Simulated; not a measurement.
Crystal: NaFeO2.

```
Fe Na O
1.0
     1.50900    0.87122    5.33705
    -1.50900    0.87122    5.33705
     0.00000   -1.74245    5.33705
Fe Na O
1 1 2
Direct
  0.50000 0.50000 0.50000
  0.00000 0.00000 0.00000
  0.23486 0.23486 0.23486
  0.76514 0.76514 0.76514
```

The cell is a database's computed one.

Program: an electronic-structure code. Alike in all runs: potentials or basis built-in PAW; spin collinear, ferromagnetic start; cell as given; cutoff (eV) 420.

Task: Order these runs on this cell by their band gap on the k mesh, lowest first.
A. level PBE; k mesh 10 × 10 × 10; smearing gaussian 0.012 eV; mesh quality not flagged
B. level HSE03; k mesh 5 × 5 × 5; smearing fermi-dirac 0.05 eV; points for each segment of the path 4; mesh quality coarse
C. level HSEsol; k mesh 5 × 5 × 5; smearing fermi-dirac 0.05 eV; points for each segment of the path 4; mesh quality coarse

Result: A (metal), B (2.55 eV), C (2.75 eV).

Caveats: some runs use coarse meshes; a cell with one magnetic atom can't hold antiferromagnetic order, which such compounds often take; the magnetic or orbital state may not be the lowest (some runs); the k mesh misses the band edges, so the gap on the mesh is wider than the one along the path (some runs); semilocal functionals often make such compounds metallic where correlation or magnetic order opens a gap, which also shifts bond lengths (some runs).

A k mesh can miss the band edges, odd and even meshes differently.

Wall-clock times with 4 atoms in the input: PBE single point, 10 s; HSEsol band structure, 7.6 min; HSE03 band structure, 7.6 min. They ran on 2 threads of Intel Xeon Platinum 8259CL (Skylake/Cascade Lake). Launch command: `dft run input.yaml --threads 2 --pin off --max-ram 5632MiB --backend cpu --events-out ev --progress --plain --runs-dir out`. Each time covers all that its run computed. The hosts were shared with other jobs. The program was a development build.
